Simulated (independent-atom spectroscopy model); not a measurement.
## Ion backscattering of LiC

Material: LiC, density 1.313 g/cm³ (from a cell in the Crystallography Open Database). Calculated for a thin film: kinematic factor at the mean atomic weight, Rutherford cross section in the laboratory frame with L'Ecuyer screening, area = atoms × cross section. Energy loss, isotope splitting and nuclear resonances are left out, resolution is ideal, and atoms about as light as the ion give no peak.

Conditions: 1 MeV ⁴He ions, scattering angle 160°.

| energy (keV) | assignment | relative intensity | kinematic factor | cross section (b/sr) |
| --- | --- | --- | --- | --- |
| 77 | Li | 14.5 | 0.0773 | 0.0230 |
| 260 | C | 100.0 | 0.2604 | 0.159 |
